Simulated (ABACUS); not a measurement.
## Si in ABACUS: the effect of target pressure

Si:

```
CELL_PARAMETERS angstrom
0.00000 2.72185 2.72185
2.72185 0.00000 2.72185
2.72185 2.72185 0.00000
ATOMIC_POSITIONS crystal
Si 0.00000 0.00000 0.00000
Si 0.25000 0.25000 0.25000
```

Alike in all runs:

| Property | Result |
| --- | --- |
| Program | ABACUS 3.10.1 |
| Task | relaxation of cell and atoms |
| Functional | PBE |
| Potentials or basis | PseudoDojo NC SR 0.4.1 PBE standard |
| Cutoff | 490 eV |
| Density cutoff | 1959 eV |
| Basis | plane waves |
| k mesh | 6 × 6 × 6 |
| Occupations | fermi-dirac, width 0.05 eV |
| Spin | no spin polarisation |

Each run relaxes the cell or the atoms first.

Problem. One run gave: relaxed volume 18.66 Å³/atom; gap on the mesh 0.56 eV. Which target pressure did it use?
A. 10 GPa
B. 5 GPa
C. 20 GPa
D. 30 GPa
E. 0 GPa

Solution. A.

```csv
target pressure,relaxed volume (Å³/atom),gap on the mesh (eV)
0 GPa,20.46,0.75
5 GPa,19.45,0.65
10 GPa,18.66,0.56
20 GPa,17.42,0.39
30 GPa,16.48,0.25
```

Caveats: the volume moved by over 15 % (some runs).

A k mesh can miss the band edges.

Cost: 5 timed runs behind this (PBE cell relaxation; inputs of 2 atoms) took 5.5 to 40 s of wall time each (median 7.4 s), on 4 MPI ranks of AMD EPYC 7571. The hosts were shared with other jobs, which can slow a run.
